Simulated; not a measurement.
## TaS2: the effect of target pressure

TaS2:

```
Ta S
1.0
     3.35000    0.00000    0.00000
    -1.67500    2.90119    0.00000
     0.00000    0.00000    5.86000
Ta S
1 2
Direct
  0.00000 0.00000 0.00000
  0.66667 0.33333 0.75000
  0.33333 0.66667 0.25000
```

Alike in all runs:

| Property | Result |
| --- | --- |
| Program | unnamed code |
| Task | relaxation of cell and atoms |
| Functional | PBEsol |
| Potentials or basis | all-electron LAPW, scalar-relativistic |
| Basis error allowed | 0.002 eV/atom |
| k mesh | 9 × 9 × 5 |
| Occupations | fermi-dirac, width 0.05 eV |
| Spin | no spin polarisation |

Each run relaxes the cell or the atoms first.

```csv
target pressure,relaxed volume (Å³/atom)
0 GPa,?
5 GPa,17.11
10 GPa,16.20
20 GPa,15.00
30 GPa,14.15
```

Question: What does the run with target pressure 0 GPa give?

Answer: Relaxed volume 18.87 Å³/atom.

Worked out: In Murnaghan's law V^(-B') rises as a straight line in P. The other rows fit best with B' = 4.7, V0 = 18.39 Å³/atom and B0 = 58 GPa, which gives 18.39 Å³/atom at 0 GPa, against the run's 18.87.

Caveats: this functional lacks dispersion, which binds the layers, so the pressure and a relaxed spacing across them are unreliable; the volume moved by over 15 % (some runs).

Cost: 5 timed runs behind this (PBEsol cell relaxation; inputs of 3 atoms) took 56 to 95 s of wall time each (median 70 s), on 2 threads of Arm Neoverse V1. Launch command: `dft run input.yaml --threads 2 --pin off --max-ram 8192MiB --backend cpu --events-out ev --progress --plain --runs-dir out`. The hosts were shared, so the times are rough. The program was a development build.
